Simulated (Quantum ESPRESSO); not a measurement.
# TaS2 (P-3m1) in Quantum ESPRESSO: notebook, part 3 of 3

Quantum ESPRESSO 7.5. The steps go on from the part before.

### 4 Phonons, PBE

pw.in reads:

```
&CONTROL
  calculation = 'scf'
  prefix = 'pwscf'
  outdir = './tmp'
  pseudo_dir = './pseudo'
  tprnfor = .true.
  tstress = .true.
  disk_io = 'low'
/
&SYSTEM
  ibrav = 0
  nat = 3
  ntyp = 2
  ecutwfc = 55
  ecutrho = 440
  nbnd = 19
  occupations = 'smearing'
  smearing = 'mp'
  degauss = 0.00999582
/
&ELECTRONS
  conv_thr = 6d-10
  electron_maxstep = 120
  mixing_beta = 0.5
/
ATOMIC_SPECIES
Ta   180.9479 Ta_pbe_v1.uspp.F.UPF
S     32.0600 s_pbe_v1.4.uspp.F.UPF
CELL_PARAMETERS angstrom
   3.3500000000    0.0000000000    0.0000000000
  -1.6750000000    2.9011851027    0.0000000000
   0.0000000000    0.0000000000    5.8600000000
ATOMIC_POSITIONS crystal
Ta     0.0000000000    0.0000000000    0.0000000000
S      0.6666666667    0.3333333333    0.7500000000
S      0.3333333333    0.6666666667    0.2500000000
K_POINTS automatic
8 8 4 0 0 0
```

relax.in reads:

```
&CONTROL
  calculation = 'vc-relax'
  prefix = 'pwscf'
  outdir = './tmp'
  pseudo_dir = './pseudo'
  tprnfor = .true.
  tstress = .true.
  disk_io = 'low'
  nstep = 40
  forc_conv_thr = 0.0001
  etot_conv_thr = 1d-06
/
&SYSTEM
  ibrav = 0
  nat = 3
  ntyp = 2
  ecutwfc = 55
  ecutrho = 440
  nbnd = 19
  occupations = 'smearing'
  smearing = 'mp'
  degauss = 0.00999582
/
&ELECTRONS
  conv_thr = 6d-10
  electron_maxstep = 120
  mixing_beta = 0.5
/
&IONS
  ion_dynamics = 'bfgs'
/
&CELL
  cell_dynamics = 'bfgs'
  press = 0
  press_conv_thr = 0.2
/
ATOMIC_SPECIES
Ta   180.9479 Ta_pbe_v1.uspp.F.UPF
S     32.0600 s_pbe_v1.4.uspp.F.UPF
CELL_PARAMETERS angstrom
   3.3500000000    0.0000000000    0.0000000000
  -1.6750000000    2.9011851027    0.0000000000
   0.0000000000    0.0000000000    5.8600000000
ATOMIC_POSITIONS crystal
Ta     0.0000000000    0.0000000000    0.0000000000
S      0.6666666667    0.3333333333    0.7500000000
S      0.3333333333    0.6666666667    0.2500000000
K_POINTS automatic
8 8 4 0 0 0
```

scf2.in reads:

```
&CONTROL
  calculation = 'scf'
  prefix = 'pwscf'
  outdir = './tmp'
  pseudo_dir = './pseudo'
  tprnfor = .true.
  tstress = .true.
  disk_io = 'low'
/
&SYSTEM
  ibrav = 0
  nat = 3
  ntyp = 2
  ecutwfc = 55
  ecutrho = 440
  nbnd = 19
  occupations = 'smearing'
  smearing = 'mp'
  degauss = 0.00999582
/
&ELECTRONS
  conv_thr = 1d-13
  electron_maxstep = 120
  mixing_beta = 0.5
  startingpot = 'file'
  startingwfc = 'file'
/
ATOMIC_SPECIES
Ta   180.9479 Ta_pbe_v1.uspp.F.UPF
S     32.0600 s_pbe_v1.4.uspp.F.UPF
CELL_PARAMETERS angstrom
   3.3751866902    0.0000000000    0.0000000000
  -1.6875933451    2.9229974162    0.0000000000
   0.0000000000    0.0000000000    6.4623728231
ATOMIC_POSITIONS crystal
Ta     0.0000000000    0.0000000000    0.0000000000
S      0.6666666667    0.3333333333    0.7623171900
S      0.3333333333    0.6666666667    0.2376828100
K_POINTS automatic
8 8 4 0 0 0
```

ph.in reads:

```
phonons of TaS2
&INPUTPH
  prefix = 'pwscf'
  outdir = './tmp'
  tr2_ph = 1d-16
  fildyn = 'dyn'
  niter_ph = 60
  alpha_mix(1) = 0.4
/
0.0000000000 0.0000000000 0.0000000000
```

dynmat.in reads:

```
&INPUT
  fildyn = 'dyn'
  asr = 'crystal'
  filout = 'dynmat.disp'
  fileig = 'dynmat.eig'
/
```

Potentials or basis: SSSP 1.3 efficiency PBE.

Run with:

```bash
$ OMP_NUM_THREADS=1 pw.x -in pw.in > pw.out
$ OMP_NUM_THREADS=1 pw.x -in relax.in > relax.out
$ OMP_NUM_THREADS=1 pw.x -in scf2.in > scf2.out
$ OMP_NUM_THREADS=1 ph.x -in ph.in > ph.out
$ OMP_NUM_THREADS=1 dynmat.x -in dynmat.in > dynmat.out
```

pw.out:

```text
This program is part of the open-source Quantum ESPRESSO suite
     for quantum simulation of materials; please cite
         "P. Giannozzi et al., J. Phys.:Condens. Matter 21 395502 (2009);
         "P. Giannozzi et al., J. Phys.:Condens. Matter 29 465901 (2017);
         "P. Giannozzi et al., J. Chem. Phys. 152 154105 (2020);
     in publications or presentations arising from this work. More details at

     Message from routine setup:
     using ibrav=0 with symmetry is DISCOURAGED, use correct ibrav instead

     G-vector sticks info
     --------------------
     sticks:   dense  smooth     PW     G-vecs:    dense   smooth      PW
     Sum        1213     595    187                59773    21095    3431

     Using Slab Decomposition

     bravais-lattice index     =            0
     lattice parameter (alat)  =       6.3306  a.u.
     unit-cell volume          =     384.3390 (a.u.)^3
     number of atoms/cell      =            3
     number of atomic types    =            2
     number of electrons       =        25.00
     number of Kohn-Sham states=           19
     kinetic-energy cutoff     =      55.0000  Ry
     charge density cutoff     =     440.0000  Ry
     scf convergence threshold =      6.0E-10
     mixing beta               =       0.5000
     number of iterations used =            8  plain     mixing
     Exchange-correlation=  SLA  PW   PBX  PBC
                           (   1   4   3   4   0   0   0)

     celldm(1)=   6.330583  celldm(2)=   0.000000  celldm(3)=   0.000000
     celldm(4)=   0.000000  celldm(5)=   0.000000  celldm(6)=   0.000000

     crystal axes: (cart. coord. in units of alat)
               a(1) = (   1.000000   0.000000   0.000000 )
[... 279 lines left out ...]
    15.5315  16.3447  17.2843

          k = 0.0000-0.5774-0.2858 (  2636 PWs)   bands (ev):

   -58.0672 -24.8277 -24.5957 -24.4990  -2.8764  -1.9592   3.6053   5.4206
     6.3023   6.4548   8.4336   8.6908   9.4571  13.1558  13.6983  15.1098
    15.2170  16.0004  17.5762

          k = 0.1250 0.2165 0.0000 (  2641 PWs)   bands (ev):
[... 103 lines left out ...]
   -58.0692 -24.7847 -24.5855 -24.5078  -2.8319  -2.4620   4.3833   5.5717
     6.3962   6.6394   7.4201   8.4194   9.9974  12.9017  12.9886  15.5160
    16.2075  16.8082  17.3956

          k =-0.1250 0.3608-0.1429 (  2652 PWs)   bands (ev):

   -58.0705 -24.7380 -24.5948 -24.5141  -2.9594  -2.5824   5.0343   5.3860
     6.0767   6.8225   7.4764   8.1382  10.9809  11.7914  13.2888  14.5887
    16.0177  17.9401  18.3089

          k =-0.1250 0.5052-0.1429 (  2642 PWs)   bands (ev):

   -58.0672 -24.8039 -24.6205 -24.4990  -2.6862  -2.2168   4.0788   5.5174
     6.4214   6.5499   7.4243   7.6591  10.7019  12.6471  13.4712  14.8770
    16.0806  17.1338  17.5946

     the Fermi energy is    10.7286 ev

!    total energy              =    -190.29648352 Ry
     estimated scf accuracy    <          4.1E-10 Ry
     smearing contrib. (-TS)   =      -0.00056108 Ry
     internal energy E=F+TS    =    -190.29592244 Ry

     The total energy is F=E-TS. E is the sum of the following terms:
     one-electron contribution =     -60.13171878 Ry
     hartree contribution      =      39.82932446 Ry
     xc contribution           =     -59.28914193 Ry
     ewald contribution        =    -110.70438619 Ry

     convergence has been achieved in  10 iterations

     negative rho (up, down):  1.008E-01 0.000E+00

     Forces acting on atoms (cartesian axes, Ry/au):

     atom    1 type  1   force =     0.00000000    0.00000000    0.00000000
     atom    2 type  2   force =    -0.00000000   -0.00000000   -0.04756939
     atom    3 type  2   force =     0.00000000   -0.00000000    0.04756939

     Total force =     0.067273     Total SCF correction =     0.000052

     Computing stress (Cartesian axis) and pressure

     negative rho (up, down):  1.008E-01 0.000E+00
          total   stress  (Ry/bohr**3)                   (kbar)     P=       90.63
   0.00051522   0.00000000   0.00000000           75.79        0.00        0.00
   0.00000000   0.00051522   0.00000000            0.00       75.79        0.00
   0.00000000   0.00000000   0.00081792            0.00        0.00      120.32

=------------------------------------------------------------------------------=
   JOB DONE.
=------------------------------------------------------------------------------=
```

relax.out:

```text
This program is part of the open-source Quantum ESPRESSO suite
     for quantum simulation of materials; please cite
         "P. Giannozzi et al., J. Phys.:Condens. Matter 21 395502 (2009);
         "P. Giannozzi et al., J. Phys.:Condens. Matter 29 465901 (2017);
         "P. Giannozzi et al., J. Chem. Phys. 152 154105 (2020);
[... 839 lines left out ...]
   0.00000000   0.00000217   0.00000000            0.00        0.32        0.00
  -0.00000000  -0.00000000   0.00001027           -0.00       -0.00        1.51

=------------------------------------------------------------------------------=
   JOB DONE.
=------------------------------------------------------------------------------=
```

Hardware: 1 thread of Intel Xeon Platinum 8488C (Sapphire Rapids), shared host.

Results:

| Item | Value |
| --- | --- |
| Free energy | -2589.2530 eV |
| Relaxed volume | 21.25 Å³/atom |
| Relaxed cell | a = 3.375 Å, b = 3.375 Å, c = 6.462 Å, α = 90.00°, β = 90.00°, γ = 120.00° |
| Space group after relaxing (to 0.05 Å) | P-3m1 (No. 164) |
| Pressure after relaxing | 0.1 GPa |
| Band gap on the k mesh | none (metal or under the smearing width) |
| Highest phonon frequency at Γ | 361 cm⁻¹ |

The path:
```tsv
step	energy change (eV)	largest force (eV/Å)	pressure (GPa)	volume (Å³)
1	0.0000	1.2231	9.06	56.95
2	-0.1124	0.0313	0.30	59.62
3	-0.1150	0.0437	-0.06	59.75
4	-0.1182	0.1046	-0.20	59.82
5	-0.1212	0.1490	-0.08	59.87
6	-0.1228	0.1434	0.19	59.95
7	-0.1246	0.1093	0.49	60.16
8	-0.1275	0.0497	0.78	60.68
9	-0.1313	0.0255	0.90	61.72
10	-0.1339	0.0600	0.61	63.00
11	-0.1346	0.0293	0.20	63.61
12	-0.1347	0.0043	0.01	63.75
13	-0.1347	0.0005	0.00	63.76
```

Final structure:
```yaml
crystal:
  lattice:
    - [3.37519, 0.00000, 0.00000]
    - [-1.68759, 2.92300, 0.00000]
    - [0.00000, 0.00000, 6.46237]
  atoms:
    - { symbol: Ta, position: [0.00000, 0.00000, 0.00000] }
    - { symbol: S, position: [0.66667, 0.33333, 0.76232] }
    - { symbol: S, position: [0.33333, 0.66667, 0.23768] }
```

Phonon frequencies in cm⁻¹ (negative: imaginary):
```csv
q point,frequencies
"(0.000, 0.000, 0.000)",2 2 3 207 207 247 247 358 361
```

Optical modes at Γ, degenerate ones joined:
```
cm⁻¹  components  symmetry  active in
 207           2        Eu         IR
 247           2        Eg      Raman
 358           1       A2u         IR
 361           1       A1g      Raman
```

Caveat: the mesh is thin for the phonons of a metal; the layers were relaxed without a dispersion term, so their spacing and the soft interlayer modes are unreliable; this functional lacks dispersion, which binds the layers, so the pressure and a relaxed spacing across them are unreliable.

### 5 Overview

```tsv
level	potentials or basis	cell	k mesh	cutoff (eV)	smearing	form of the LDA correlation	diago david ndim	startingwfc	other keys	mesh quality	gap on the mesh (eV)	pressure (GPa)
LDA	PseudoDojo 0.4.1 SR LDA standard	relaxed	9 × 9 × 5	789	gaussian 0.272 eV	PW92	-	-	-	not flagged	none	-2.9
BLYP+D2	PseudoDojo 0.4.1 SR PBE standard	as given	5 × 5 × 3	789	gaussian 0.272 eV	-	4	atomic	diago_david_ndim = 4; k = 5 × 5 × 3; startingwfc = atomic	coarse	none	14.2
PBE	SSSP 1.3 efficiency PBE	relaxed	8 × 8 × 4	748	methfessel-paxton 0.136 eV	-	-	-	-	not flagged	none	0.1
```

Alike in all rows: task phonons; no spin polarisation.

Caveats: some runs use coarse meshes; the mesh is thin for the phonons of a metal; the atoms weren't relaxed first, which shifts the frequencies (some runs); the potentials were made for another functional, which shifts forces and pressure (some runs); the cell is more than 3 GPa from zero pressure, which shifts response properties (some runs); the layers were relaxed without a dispersion term, so their spacing and the soft interlayer modes are unreliable (some runs); this functional lacks dispersion, which binds the layers, so the pressure and a relaxed spacing across them are unreliable (some runs).

Total energies depend on the potentials used, so only differences within one code and one set of settings carry meaning.
